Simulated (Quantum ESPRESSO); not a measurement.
# TiPt (P1) in Quantum ESPRESSO: convergence with density cutoff

Aim: find how far density cutoff must go before the results for TiPt settle, at PBE. This setting moves, with any that are tied to it; all else stays.

Everything below comes from runs of Quantum ESPRESSO 7.5. Logs are shortened: lines on timing, memory, paths and dates and some standing lists are left out, and cuts for length are marked.

### 1 The cell of the first run

The typed cell holds 2 atoms: a = 3.192 Å, b = 3.192 Å, c = 3.192 Å, α = 90.00°, β = 90.00°, γ = 90.00°.

The cell isn't the ideal one: atoms moved at random, drawn with an rms of 0.1 Å.

### 2 With density cutoff 220 Ry

pw.in reads:

```
&CONTROL
  calculation = 'scf'
  prefix = 'pwscf'
  outdir = './tmp'
  pseudo_dir = './pseudo'
  tprnfor = .true.
  tstress = .true.
  disk_io = 'nowf'
/
&SYSTEM
  ibrav = 0
  nat = 2
  ntyp = 2
  ecutwfc = 55
  ecutrho = 220
  nbnd = 21
  occupations = 'smearing'
  smearing = 'mp'
  degauss = 0.00999582
/
&ELECTRONS
  conv_thr = 4d-10
  electron_maxstep = 120
  mixing_beta = 0.5
/
ATOMIC_SPECIES
Pt   195.0840 pt_pbe_v1.4.uspp.F.UPF
Ti    47.8670 ti_pbe_v1.4.uspp.F.UPF
CELL_PARAMETERS angstrom
   3.1920000000    0.0000000000    0.0000000000
   0.0000000000    3.1920000000    0.0000000000
   0.0000000000    0.0000000000    3.1920000000
ATOMIC_POSITIONS crystal
Pt    -0.0033770000    0.0023880000   -0.0239690000
Ti     0.4809200000    0.5096750000    0.5170820000
K_POINTS automatic
7 7 7 0 0 0
```

Potentials or basis: SSSP 1.3 efficiency PBE.

Started as:

```sh
> OMP_NUM_THREADS=1 pw.x -in pw.in > pw.out
```

Wall time 94 s (1 thread of Arm Neoverse V2, shared host); peak memory 0.15 GiB.

Results:

| Property | Result |
| --- | --- |
| Free energy | -4490.7055 eV |
| Pressure | -1.4 GPa |
| Largest force | 0.396 eV/Å |
| Band gap on the k mesh | none (metal or under the smearing width) |

### 3 With density cutoff 275 Ry

Changes to pw.in since step 2:

```diff
@@ -14,3 +14,3 @@
   ecutwfc = 55
-  ecutrho = 220
+  ecutrho = 275
   nbnd = 21
```

Potentials or basis: SSSP 1.3 efficiency PBE.

Started as:

```sh
> OMP_NUM_THREADS=1 pw.x -in pw.in > pw.out
```

Run time: 96 s. Hardware: 1 thread of Arm Neoverse V2, shared host; peak memory 0.17 GiB.

Results:

| Property | Result |
| --- | --- |
| Free energy | -4490.7056 eV |
| Pressure | -1.4 GPa |
| Largest force | 0.396 eV/Å |
| Band gap on the k mesh | none (metal or under the smearing width) |

### 4 With density cutoff 330 Ry

Changes to pw.in since step 3:

```diff
@@ -14,3 +14,3 @@
   ecutwfc = 55
-  ecutrho = 275
+  ecutrho = 330
   nbnd = 21
```

Started as:

```sh
> OMP_NUM_THREADS=1 pw.x -in pw.in > pw.out
```

Wall time 97 s (1 thread of Arm Neoverse V2, shared host); peak memory 0.18 GiB.

Results:

```yaml
Free_energy: -4490.7057 eV
Pressure: -1.4 GPa
Largest_force: 0.396 eV/Å
Band_gap_on_the_k_mesh: none (metal or under the smearing width)
```

### 5 With density cutoff 385 Ry

Changes to pw.in since step 4:

```diff
@@ -14,3 +14,3 @@
   ecutwfc = 55
-  ecutrho = 330
+  ecutrho = 385
   nbnd = 21
```

Started as:

```sh
> OMP_NUM_THREADS=1 pw.x -in pw.in > pw.out
```

Wall time 98 s (1 thread of Arm Neoverse V2, shared host); peak memory 0.2 GiB.

What came out:

```
Free energy            : -4490.7057 eV
Pressure               : -1.4 GPa
Largest force          : 0.396 eV/Å
Band gap on the k mesh : none (metal or under the smearing width)
```

### 6 With density cutoff 440 Ry

Changes to pw.in since step 5:

```diff
@@ -14,3 +14,3 @@
   ecutwfc = 55
-  ecutrho = 385
+  ecutrho = 440
   nbnd = 21
```

Potentials or basis: SSSP 1.3 efficiency PBE.

Started as:

```sh
> OMP_NUM_THREADS=1 pw.x -in pw.in > pw.out
```

It took 99 s on 1 thread of Arm Neoverse V2, shared host; peak memory 0.23 GiB.

The run converged. Its results:

* Free energy: -4490.7057 eV
* Pressure: -1.4 GPa
* Largest force: 0.396 eV/Å
* Band gap on the k mesh: none (metal or under the smearing width)

### 7 With density cutoff 550 Ry

Changes to pw.in since step 6:

```diff
@@ -14,3 +14,3 @@
   ecutwfc = 55
-  ecutrho = 440
+  ecutrho = 550
   nbnd = 21
```

Started as:

```sh
> OMP_NUM_THREADS=1 pw.x -in pw.in > pw.out
```

It took 1.7 min on 1 thread of Arm Neoverse V2, shared host; peak memory 0.27 GiB.

It converged, with:

| Item | Value |
| --- | --- |
| Free energy | -4490.7057 eV |
| Pressure | -1.4 GPa |
| Largest force | 0.396 eV/Å |
| Band gap on the k mesh | none (metal or under the smearing width) |

### 8 With density cutoff 660 Ry

Changes to pw.in since step 7:

```diff
@@ -14,3 +14,3 @@
   ecutwfc = 55
-  ecutrho = 550
+  ecutrho = 660
   nbnd = 21
```

Started as:

```sh
> OMP_NUM_THREADS=1 pw.x -in pw.in > pw.out
```

Run time: 1.8 min. Hardware: 1 thread of Arm Neoverse V2, shared host; peak memory 0.33 GiB.

It converged, with:

```
Free energy            : -4490.7057 eV
Pressure               : -1.4 GPa
Largest force          : 0.396 eV/Å
Band gap on the k mesh : none (metal or under the smearing width)
```

### 9 With density cutoff 880 Ry

Changes to pw.in since step 8:

```diff
@@ -14,3 +14,3 @@
   ecutwfc = 55
-  ecutrho = 660
+  ecutrho = 880
   nbnd = 21
```

Potentials or basis: SSSP 1.3 efficiency PBE.

Started as:

```sh
> OMP_NUM_THREADS=1 pw.x -in pw.in > pw.out
```

pw.out:

```text
This program is part of the open-source Quantum ESPRESSO suite
     for quantum simulation of materials; please cite
[... 6 lines left out ...]
     --------------------
     sticks:   dense  smooth     PW     G-vecs:    dense   smooth      PW
     Sum        2561     641    193                97137    12053    2007

     Using Slab Decomposition

     bravais-lattice index     =            0
     lattice parameter (alat)  =       6.0320  a.u.
     unit-cell volume          =     219.4751 (a.u.)^3
     number of atoms/cell      =            2
     number of atomic types    =            2
     number of electrons       =        28.00
     number of Kohn-Sham states=           21
     kinetic-energy cutoff     =      55.0000  Ry
     charge density cutoff     =     880.0000  Ry
     scf convergence threshold =      4.0E-10
     mixing beta               =       0.5000
     number of iterations used =            8  plain     mixing
     Exchange-correlation=  SLA  PW   PBX  PBC
                           (   1   4   3   4   0   0   0)

     celldm(1)=   6.032006  celldm(2)=   0.000000  celldm(3)=   0.000000
     celldm(4)=   0.000000  celldm(5)=   0.000000  celldm(6)=   0.000000

     crystal axes: (cart. coord. in units of alat)
               a(1) = (   1.000000   0.000000   0.000000 )
               a(2) = (   0.000000   1.000000   0.000000 )
               a(3) = (   0.000000   0.000000   1.000000 )

     reciprocal axes: (cart. coord. in units 2 pi/alat)
               b(1) = (  1.000000  0.000000  0.000000 )
               b(2) = (  0.000000  1.000000  0.000000 )
               b(3) = (  0.000000  0.000000  1.000000 )

     PseudoPot. # 1 for Pt read from file:
     pt_pbe_v1.4.uspp.F.UPF
     Pseudo is Ultrasoft + core correction, Zval = 16.0
     Generated by new atomic code, or converted to UPF format
     Using radial grid of  985 points,  6 beta functions with:
                l(1) =   0
                l(2) =   0
                l(3) =   1
                l(4) =   1
                l(5) =   2
                l(6) =   2
     Q(r) pseudized with  8 coefficients,  rinner =    1.300   1.300   1.300
                                                       1.300   1.300

     PseudoPot. # 2 for Ti read from file:
     ti_pbe_v1.4.uspp.F.UPF
     Pseudo is Ultrasoft + core correction, Zval = 12.0
     Generated by new atomic code, or converted to UPF format
     Using radial grid of  851 points,  6 beta functions with:
                l(1) =   0
                l(2) =   0
                l(3) =   1
                l(4) =   1
                l(5) =   2
                l(6) =   2
     Q(r) pseudized with  6 coefficients,  rinner =    1.000   1.000   1.000
                                                       1.000   1.000

     atomic species   valence    mass     pseudopotential
     Pt               16.00   195.08400     Pt( 1.00)
     Ti               12.00    47.86700     Ti( 1.00)

     No symmetry found

   Cartesian axes

     site n.     atom                  positions (alat units)
         1        Pt     tau(   1) = (  -0.0033770   0.0023880  -0.0239690  )
         2        Ti     tau(   2) = (   0.4809200   0.5096750   0.5170820  )

     number of k points=   172  Methfessel-Paxton smearing, width (Ry)=  0.0100

     Number of k-points >= 100: set verbosity='high' to print them.

     Dense  grid:    97137 G-vectors     FFT dimensions: (  60,  60,  60)

     Smooth grid:    12053 G-vectors     FFT dimensions: (  30,  30,  30)

     Initial potential from superposition of free atoms

     starting charge      26.4999, renormalised to      28.0000

     negative rho (up, down):  1.955E-01 0.000E+00
     Starting wfcs are   22 randomized atomic wfcs

     Self-consistent Calculation

     iteration #  1     ecut=    55.00 Ry     beta= 0.50
     Davidson diagonalization with overlap
     ethr =  1.00E-02,  avg # of iterations =  2.9

     negative rho (up, down):  1.661E-01 0.000E+00

     total energy              =    -322.11982266 Ry
     estimated scf accuracy    <      13.96484395 Ry

     iteration #  2     ecut=    55.00 Ry     beta= 0.50
     Davidson diagonalization with overlap
     ethr =  1.00E-02,  avg # of iterations =  3.0

     negative rho (up, down):  1.734E-01 0.000E+00

     total energy              =    -330.31773959 Ry
     estimated scf accuracy    <      14.70948142 Ry

     iteration #  3     ecut=    55.00 Ry     beta= 0.50
     Davidson diagonalization with overlap
     ethr =  1.00E-02,  avg # of iterations =  2.4

     negative rho (up, down):  1.748E-01 0.000E+00

     total energy              =    -330.06253904 Ry
     estimated scf accuracy    <       3.74570004 Ry

     iteration #  4     ecut=    55.00 Ry     beta= 0.50
     Davidson diagonalization with overlap
     ethr =  1.00E-02,  avg # of iterations =  2.1

     negative rho (up, down):  1.740E-01 0.000E+00

     total energy              =    -329.82460975 Ry
     estimated scf accuracy    <       0.99505326 Ry

     iteration #  5     ecut=    55.00 Ry     beta= 0.50
     Davidson diagonalization with overlap
     ethr =  3.55E-03,  avg # of iterations =  2.5

     negative rho (up, down):  1.740E-01 0.000E+00

     total energy              =    -329.93302204 Ry
     estimated scf accuracy    <       0.52385563 Ry

     iteration #  6     ecut=    55.00 Ry     beta= 0.50
     Davidson diagonalization with overlap
     ethr =  1.87E-03,  avg # of iterations =  1.6

     negative rho (up, down):  1.742E-01 0.000E+00

     total energy              =    -330.03403786 Ry
     estimated scf accuracy    <       0.16620874 Ry

     iteration #  7     ecut=    55.00 Ry     beta= 0.50
     Davidson diagonalization with overlap
     ethr =  5.94E-04,  avg # of iterations =  1.6

     negative rho (up, down):  1.741E-01 0.000E+00

     total energy              =    -330.06082370 Ry
     estimated scf accuracy    <       0.00840973 Ry

     iteration #  8     ecut=    55.00 Ry     beta= 0.50
     Davidson diagonalization with overlap
     ethr =  3.00E-05,  avg # of iterations =  3.6

     negative rho (up, down):  1.739E-01 0.000E+00

     total energy              =    -330.06050240 Ry
     estimated scf accuracy    <       0.00260369 Ry
[... 23 lines left out ...]
     negative rho (up, down):  1.739E-01 0.000E+00

     total energy              =    -330.06078256 Ry
     estimated scf accuracy    <       0.00000452 Ry

     iteration # 12     ecut=    55.00 Ry     beta= 0.50
     Davidson diagonalization with overlap
     ethr =  1.61E-08,  avg # of iterations =  1.0

     negative rho (up, down):  1.739E-01 0.000E+00

     total energy              =    -330.06077988 Ry
     estimated scf accuracy    <       0.00001050 Ry

     iteration # 13     ecut=    55.00 Ry     beta= 0.50
     Davidson diagonalization with overlap
     ethr =  1.61E-08,  avg # of iterations =  1.7

     negative rho (up, down):  1.739E-01 0.000E+00

     total energy              =    -330.06078145 Ry
     estimated scf accuracy    <       0.00000041 Ry

     iteration # 14     ecut=    55.00 Ry     beta= 0.50
     Davidson diagonalization with overlap
     ethr =  1.48E-09,  avg # of iterations =  1.1

     negative rho (up, down):  1.739E-01 0.000E+00

     total energy              =    -330.06078147 Ry
     estimated scf accuracy    <       0.00000003 Ry

     iteration # 15     ecut=    55.00 Ry     beta= 0.50
     Davidson diagonalization with overlap
     ethr =  1.11E-10,  avg # of iterations =  2.1

     negative rho (up, down):  1.739E-01 0.000E+00

     total energy              =    -330.06078147 Ry
     estimated scf accuracy    <          4.0E-09 Ry

     iteration # 16     ecut=    55.00 Ry     beta= 0.50
     Davidson diagonalization with overlap
     ethr =  1.43E-11,  avg # of iterations =  2.1

     negative rho (up, down):  1.739E-01 0.000E+00

     End of self-consistent calculation

     Number of k-points >= 100: set verbosity='high' to print the bands.

     the Fermi energy is    17.9583 ev

!    total energy              =    -330.06078147 Ry
     estimated scf accuracy    <          1.8E-11 Ry
     smearing contrib. (-TS)   =      -0.00023274 Ry
     internal energy E=F+TS    =    -330.06054873 Ry

     The total energy is F=E-TS. E is the sum of the following terms:
     one-electron contribution =     -67.00884679 Ry
     hartree contribution      =      50.81581492 Ry
     xc contribution           =     -74.93052833 Ry
     ewald contribution        =    -238.93698852 Ry

     convergence has been achieved in  16 iterations

     negative rho (up, down):  1.739E-01 0.000E+00

     Forces acting on atoms (cartesian axes, Ry/au):

     atom    1 type  1   force =    -0.00518362    0.00234000    0.01430347
     atom    2 type  2   force =     0.00518362   -0.00234000   -0.01430347

     Total force =     0.021769     Total SCF correction =     0.000004

     Computing stress (Cartesian axis) and pressure

     negative rho (up, down):  1.739E-01 0.000E+00
          total   stress  (Ry/bohr**3)                   (kbar)     P=      -13.99
  -0.00009774  -0.00000089  -0.00001550          -14.38       -0.13       -2.28
  -0.00000089  -0.00010152   0.00000651           -0.13      -14.93        0.96
  -0.00001550   0.00000651  -0.00008607           -2.28        0.96      -12.66

=------------------------------------------------------------------------------=
   JOB DONE.
=------------------------------------------------------------------------------=
```

Wall time 1.9 min (1 thread of Arm Neoverse V2, shared host); peak memory 0.45 GiB.

Results:

| Quantity | Value |
| --- | --- |
| Free energy | -4490.7057 eV |
| Pressure | -1.4 GPa |
| Largest force | 0.396 eV/Å |
| Band gap on the k mesh | none (metal or under the smearing width) |

### 10 The series at a glance

```
density cutoff  energy less the tightest run, at zero smearing (meV/atom)  SCF cycles  CPU time (s)  peak memory (GiB)
        220 Ry                                                       0.08          16            94               0.15
        275 Ry                                                       0.04          16            96               0.17
        330 Ry                                                       0.00          16            97               0.18
        385 Ry                                                      -0.01          16            98                0.2
        440 Ry                                                      -0.02          16            99               0.23
        550 Ry                                                      -0.02          16           100               0.27
        660 Ry                                                       0.00          16           110               0.33
        880 Ry                                                       0.00          16           110               0.45
```

Against the tightest run, the energy stays within 1 meV/atom from 220 Ry on. The tightest run that finished is the yardstick and may itself not be fully converged.
